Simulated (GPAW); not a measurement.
# TiW (P1) in GPAW: a series of runs, part 2 of 2

GPAW 26.7.0.

### 3 Relaxation of cell and atoms, AM05, target pressure -2 GPa, at which the enthalpy is minimised (all Ti atoms moved 0.5 Å in one direction)

Input file run.py:

```python
from ase.filters import FrechetCellFilter
from ase.io import read, write
from ase.optimize import BFGS
from ase.units import Bohr, GPa
from gpaw import GPAW, PW, setup_paths
from gpaw.elf import elf_from_dft_calculation

setup_paths.insert(0, '.')

atoms = read('POSCAR')

calc = GPAW(mode=PW(600),
            xc='AM05',
            kpts={'size': (9, 9, 5), 'gamma': True},
            occupations={'name': 'fermi-dirac', 'width': 0.05},
            nbands=26,
            convergence={'density': 1e-05, 'energy': 1e-05},
            maxiter=150,
            txt='gpaw.txt')
atoms.calc = calc
opt = BFGS(FrechetCellFilter(atoms, scalar_pressure=-2 * GPa), trajectory='relax.traj', logfile='-')
done = opt.run(fmax=0.02, steps=100)
calc.write('gs.gpw')
write('result.traj', atoms)
print('Converged:', done)
print('Cell:', atoms.cell.cellpar().round(4))
print('Volume:', round(atoms.get_volume(), 4))
print(atoms.get_scaled_positions().round(5))

# fields on the real-space grid
write('density.cube', atoms, data=calc.get_pseudo_density() * Bohr**3)
write('potential.cube', atoms, data=calc.get_electrostatic_potential())
write('elf.cube', atoms, data=elf_from_dft_calculation(calc).data)
```

Input file POSCAR:

```
TiW
1.0
    1.5937252200     -2.2546343400      0.0000000000
    1.5937252200      2.2546343400      0.0000000000
    0.0000000000      0.0000000000      4.4681168000
Ti W
1 1
Direct
    0.9040577200      0.9673431800      0.9973932700
    0.5959422800      0.5326568200      0.5026067300
```

Potentials or basis: PAW data sets generated in the run's folder for this functional, pw.

On the command line:

```bash
> gpaw-setup -f AM05 Ti W
> OMP_NUM_THREADS=1 python run.py
```

gpaw.txt:

```text
__  _  _
 | _ |_)|_||  |
 |__||  | ||/\| - 26.7.0

Input parameters:
  mode=PW(ecut=600.0),
  convergence={'density': 1e-05, 'energy': 1e-05},
  kpts=MonkhorstPack(size=(9, 9, 5), gamma=True),
  maxiter=150,
  nbands=26,
  occupations=Occupations(name='fermi-dirac', width=0.05),
  xc=XC(name='AM05')

Diagonalizing LCAO Hamiltonian
Converting LCAO to pw mode

           Ti

       W

Atoms  # Å, Bohr magnetons
|   | symbol |        x |         y |        z |    initial magnetic moments |
|---|--------|----------|-----------|----------|-----------------------------|
| 0 |     Ti | 2.982499 |  0.142686 | 4.456470 | ( 0.0000,  0.0000,  0.0000) |
| 1 |      W | 1.798677 | -0.142686 | 2.245706 | ( 0.0000,  0.0000,  0.0000) |
[... 194 lines left out ...]
|         18 |        14.476 |     0.000 |
|         19 |        16.023 |     0.000 |
|        ... |               |           |
|         25 |        30.259 |     0.000 |

No gap
No difference between direct/indirect transitions

Stress tensor  # eV/Ang^3
|         x |         y |         z |
|-----------|-----------|-----------|
|  0.049821 | -0.017941 | -0.002358 |
| -0.017941 |  0.018987 |  0.001465 |
| -0.002358 |  0.001465 | -0.025649 |

Forces  # eV/Ang
|        x |        y |        z |
|----------|----------|----------|
|  1.30170 | -0.35131 |  0.20999 |  # Ti   0
| -1.30164 |  0.35130 | -0.20990 |  # W    1

Interpolating wave functions to new cell
[... 202 lines left out ...]
|         18 |        14.503 |     0.000 |
|         19 |        16.100 |     0.000 |
|        ... |               |           |
|         25 |        30.159 |     0.000 |

No gap
No difference between direct/indirect transitions

Stress tensor  # eV/Ang^3
|         x |         y |         z |
|-----------|-----------|-----------|
|  0.045925 | -0.015281 | -0.001405 |
| -0.015281 |  0.017835 |  0.001024 |
| -0.001405 |  0.001024 | -0.014850 |

Forces  # eV/Ang
|        x |        y |        z |
|----------|----------|----------|
|  1.28907 | -0.38001 |  0.14867 |  # Ti   0
| -1.28962 |  0.38007 | -0.14870 |  # W    1

Interpolating wave functions to new cell
[... 204 lines left out ...]
|         17 |        14.716 |     0.000 |
|         18 |        15.218 |     0.000 |
|        ... |               |           |
|         25 |        30.406 |     0.000 |

No gap
No difference between direct/indirect transitions

Stress tensor  # eV/Ang^3
|         x |         y |         z |
|-----------|-----------|-----------|
| -0.009356 |  0.018183 |  0.000409 |
|  0.018183 | -0.002531 | -0.002518 |
|  0.000409 | -0.002518 |  0.046575 |

Forces  # eV/Ang
|        x |        y |        z |
|----------|----------|----------|
| -0.08907 | -0.44206 | -0.24880 |  # Ti   0
|  0.08872 |  0.44206 |  0.24868 |  # W    1

Interpolating wave functions to new cell
[... 202 lines left out ...]
|         17 |        14.630 |     0.000 |
|         18 |        15.149 |     0.000 |
|        ... |               |           |
|         25 |        30.173 |     0.000 |

No gap
No difference between direct/indirect transitions

Stress tensor  # eV/Ang^3
|         x |         y |         z |
|-----------|-----------|-----------|
| -0.001404 |  0.014032 |  0.000549 |
|  0.014032 |  0.003214 | -0.001690 |
|  0.000549 | -0.001690 |  0.043651 |

Forces  # eV/Ang
|        x |        y |        z |
|----------|----------|----------|
|  0.10722 | -0.43793 | -0.16403 |  # Ti   0
| -0.10702 |  0.43795 |  0.16405 |  # W    1

Interpolating wave functions to new cell
[... 202 lines left out ...]
|         17 |        14.569 |     0.000 |
|         18 |        15.057 |     0.000 |
|        ... |               |           |
|         25 |        29.884 |     0.000 |

No gap
No difference between direct/indirect transitions

Stress tensor  # eV/Ang^3
|        x |         y |         z |
|----------|-----------|-----------|
| 0.006820 |  0.008974 |  0.000251 |
| 0.008974 |  0.010837 | -0.000412 |
| 0.000251 | -0.000412 |  0.035992 |

Forces  # eV/Ang
|        x |        y |        z |
|----------|----------|----------|
|  0.23205 | -0.37541 | -0.03311 |  # Ti   0
| -0.23191 |  0.37554 |  0.03333 |  # W    1

Interpolating wave functions to new cell
[... 203 lines left out ...]
|         17 |        14.550 |     0.000 |
|         18 |        14.959 |     0.000 |
|        ... |               |           |
|         25 |        29.505 |     0.000 |

No gap
No difference between direct/indirect transitions

Stress tensor  # eV/Ang^3
|         x |        y |         z |
|-----------|----------|-----------|
|  0.013505 | 0.001172 | -0.000013 |
|  0.001172 | 0.020271 |  0.000728 |
| -0.000013 | 0.000728 |  0.022366 |

Forces  # eV/Ang
|        x |        y |        z |
|----------|----------|----------|
|  0.19986 | -0.16613 |  0.15234 |  # Ti   0
| -0.19988 |  0.16632 | -0.15223 |  # W    1

Interpolating wave functions to new cell
[... 1776 lines left out ...]
Forces  # eV/Ang
|        x |        y |        z |
|----------|----------|----------|
|  0.00432 |  0.00013 | -0.00399 |  # Ti   0
| -0.00444 | -0.00003 |  0.00417 |  # W    1

# Writing to gs.gpw (mode='')
```

stdout:

```text
Step          Energy          fmax
BFGS:    0      -19.151705        1.364532
BFGS:    1      -19.216532        1.346010
BFGS:    2      -19.524321        0.541619
BFGS:    3      -19.540538        0.495498
BFGS:    4      -19.565656        0.433874
BFGS:    5      -19.602075        0.299070
BFGS:    6      -19.610104        0.182491
BFGS:    7      -19.611281        0.136841
BFGS:    8      -19.612376        0.063731
BFGS:    9      -19.612714        0.059089
BFGS:   10      -19.612942        0.035839
BFGS:   11      -19.613031        0.021312
BFGS:   12      -19.613132        0.020512
BFGS:   13      -19.613198        0.018800
Converged: True
Cell: [  2.7496   2.7485   4.452   89.8759  89.9036 110.5073]
Volume: 31.5126
[[9.9988e-01 9.9988e-01 7.0000e-05]
 [5.0011e-01 5.0012e-01 4.9993e-01]]
```

Wall time 20 min (1 thread of Arm Neoverse V1, shared host); peak memory 0.59 GiB.

Results:

```yaml
Free_energy: -19.2198 eV
Relaxed_volume: 15.76 Å³/atom
Relaxed_cell: a = 2.750 Å, b = 2.748 Å, c = 4.452 Å, α = 89.88°, β = 89.90°, γ = 110.51°
Space_group_after_relaxing_to_0.05_Å: Cmmm (No. 65)
Energy_change_on_relaxing_the_enthalpy_is_what_falls: -233.5 meV/atom
Ionic_steps: 14
Pressure_after_relaxing: -2.1 GPa
Largest_force_after_relaxing: 0.006 eV/Å
Band_gap_on_the_k_mesh: none (metal or under the smearing width)
```

Forces in eV/Å, atoms in the order of the input:
```
Ti   0.004  0.000 -0.004
W   -0.004  0.000  0.004
```

Stress tensor (GPa, compression positive):
```
-2.08  0.03 -0.04
 0.03 -2.19 -0.02
-0.04 -0.02 -2.05
```

Step by step:
```tsv
step	energy change (eV)	largest force (eV/Å)	pressure (GPa)	volume (Å³)
1	0.0000	1.3645	-2.30	32.11
2	-0.0645	1.3527	-2.61	32.09
3	-0.3765	0.5150	-1.85	31.68
4	-0.3919	0.4798	-2.43	31.74
5	-0.4167	0.4426	-2.87	31.76
6	-0.4538	0.3013	-3.00	31.68
7	-0.4630	0.1831	-2.51	31.58
8	-0.4647	0.1374	-2.25	31.54
9	-0.4666	0.0645	-1.84	31.47
10	-0.4671	0.0320	-1.76	31.46
11	-0.4672	0.0157	-1.83	31.47
12	-0.4672	0.0139	-1.93	31.48
13	-0.4670	0.0110	-2.05	31.50
14	-0.4670	0.0061	-2.11	31.51
```

Final structure:
```yaml
crystal:
  lattice:
    - [1.56655, -2.25968, 0.00238]
    - [1.56704, 2.25800, 0.00307]
    - [0.00730, 0.00062, 4.45204]
  atoms:
    - { symbol: Ti, position: [0.99988, 0.99988, 0.00007] }
    - { symbol: W, position: [0.50011, 0.50012, 0.49993] }
```

Levels at points of the mesh, in eV from the Fermi level:
| k point | band 9 | band 10 | band 11 | band 12 | band 13 | band 14 | band 15 | band 16 | band 17 | band 18 |
| --- | --- | --- | --- | --- | --- | --- | --- | --- | --- | --- |
| (0.00, 0.00, 0.00) | -7.67 | -4.11 | -1.90 | 0.36 | 0.40 | 0.78 | 1.52 | 2.84 | 2.97 | 3.12 |

Caveat: the real-space grid changes only in steps as the cell moves. The run has no spin-orbit coupling, so splittings on W are missing.

### 4 Relaxation of the atoms, r2SCAN+D4 (all Ti atoms moved 0.5 Å in one direction)

Input file run.py:

```python
from ase import Atoms
from ase.calculators.mixing import SumCalculator
from ase.io import write
from ase.optimize import BFGS
from dftd4.ase import DFTD4
from gpaw import GPAW, PW

atoms = Atoms(['Ti', 'W'],
              cell=[[1.59372522, -2.25463434, 0.0],
                    [1.59372522, 2.25463434, 0.0],
                    [0.0, 0.0, 4.4681168]],
              scaled_positions=[[0.90405772, 0.96734318, 0.99739327],
                                [0.59594228, 0.53265682, 0.50260673]],
              pbc=True)

calc = GPAW(mode=PW(600),
            xc='MGGA_X_R2SCAN+MGGA_C_R2SCAN',
            kpts={'size': (6, 6, 4), 'gamma': True},
            occupations={'name': 'fermi-dirac', 'width': 0.05},
            nbands=26,
            convergence={'density': 1e-05, 'energy': 1e-05},
            maxiter=150,
            txt='gpaw.txt')
atoms.calc = SumCalculator([calc, DFTD4(method='r2scan')])
opt = BFGS(atoms, trajectory='relax.traj', logfile='-')
done = opt.run(fmax=0.05, steps=40)
calc.write('gs.gpw')
write('result.traj', atoms)
print('Converged:', done)
print('Cell:', atoms.cell.cellpar().round(4))
print('Volume:', round(atoms.get_volume(), 4))
print(atoms.get_scaled_positions().round(5))
```

Potentials or basis: GPAW PAW data sets (gpaw-data 1.2.1), pw.

On the command line:

```bash
> OMP_NUM_THREADS=1 python run.py
```

It took 14 min on 1 thread of Arm Neoverse V1, shared host; peak memory 0.37 GiB.

Results (log left out):

```
Free energy                  : -36.9930 eV
Energy gained by relaxing    : 243.2 meV/atom
Ionic steps                  : 8
Largest force after relaxing : 0.040 eV/Å
Band gap on the k mesh       : none (metal or under the smearing width)
Dispersion energy per atom   : -0.139 eV
```

Forces on the atoms (eV/Å):
```
Ti   0.021  0.005  0.034
W   -0.021 -0.004 -0.033
```

The path:
| step | energy change (eV) | largest force (eV/Å) |
| --- | --- | --- |
| 1 | 0.0000 | 1.4371 |
| 2 | -0.0595 | 1.5188 |
| 3 | -0.4478 | 0.4847 |
| 4 | -0.4540 | 0.4251 |
| 5 | -0.4772 | 0.3148 |
| 6 | -0.4804 | 0.2767 |
| 7 | -0.4843 | 0.1873 |
| 8 | -0.4865 | 0.0403 |

Final structure:
```
Ti W
1.0
     1.59373   -2.25463    0.00000
     1.59373    2.25463    0.00000
     0.00000    0.00000    4.46812
Ti W
1 1
Cartesian
  3.1858 -0.0011 4.4663
  1.5952 0.0011 2.2360
```

Levels at points of the mesh, in eV from the Fermi level:
```csv
k point,band 9,band 10,band 11,band 12,band 13,band 14,band 15,band 16,band 17,band 18
"(0.00, 0.00, 0.00)",-7.95,-4.18,-2.01,0.44,0.62,0.84,1.44,3.13,3.23,3.41
"(0.00, 0.00, 0.50)",-6.56,-4.35,-1.68,-0.89,0.29,0.57,2.56,2.68,2.73,2.74
"(0.00, 0.50, 0.00)",-4.08,-2.38,-1.90,-1.49,-0.67,0.00,2.90,2.93,3.59,4.21
"(0.00, 0.50, 0.50)",-4.57,-4.12,-1.96,-0.89,1.23,1.42,3.12,3.26,3.78,4.06
"(0.50, 0.00, 0.00)",-4.08,-2.38,-1.90,-1.49,-0.67,0.00,2.90,2.93,3.59,4.21
"(0.50, 0.00, 0.50)",-4.57,-4.12,-1.96,-0.89,1.23,1.42,3.12,3.26,3.78,4.06
"(0.50, 0.50, 0.00)",-4.64,-3.83,-3.40,-1.62,1.27,3.33,3.89,4.59,5.05,5.17
"(0.50, 0.50, 0.50)",-3.93,-2.85,-1.88,-1.23,0.29,1.27,1.31,2.11,4.64,6.52
```

Caveat: the k mesh is coarse (spacing up to 0.40 Å⁻¹), so the values aren't converged; the real-space grid changes only in steps as the cell moves; the PAW data sets were made with another functional, which shifts forces and pressure a little; pairwise dispersion overbinds metals, which lowers pressure and volume. Spin-orbit coupling is left out, which matters for the levels of W.

### 5 Summary

| task | level | potentials or basis | cell | k mesh | fmax | max steps | target pressure | mesh quality | gap on the mesh (eV) | largest force (eV/Å) |
| --- | --- | --- | --- | --- | --- | --- | --- | --- | --- | --- |
| relaxation of the atoms | WC | PAW data sets generated in the run's folder for this functional, pw | atoms relaxed from: all Ti atoms moved 0.5 Å in one direction | 9 × 9 × 5 | 0.02 eV/Å | 40 | - | not flagged | none | - |
| relaxation of cell and atoms | AM05 | PAW data sets generated in the run's folder for this functional, pw | relaxed to -2 GPa from: all Ti atoms moved 0.5 Å in one direction | 9 × 9 × 5 | 0.02 eV/Å | 100 | -2 GPa | not flagged | none | 0.01 |
| relaxation of the atoms | r2SCAN+D4 | GPAW PAW data sets (gpaw-data 1.2.1), pw | atoms relaxed from: all Ti atoms moved 0.5 Å in one direction | 6 × 6 × 4 | 0.05 eV/Å | 40 | - | coarse | none | 0.04 |

Alike in all rows: no spin polarisation; cutoff (eV) 600; smearing fermi-dirac 0.05 eV.

Caveats: some runs use coarse meshes; the real-space grid changes only in steps as the cell moves; the PAW data sets were made with another functional, which shifts forces and pressure a little (some runs); pairwise dispersion overbinds metals, which lowers pressure and volume (some runs).

Absolute energies hang on the potentials; compare differences alone.
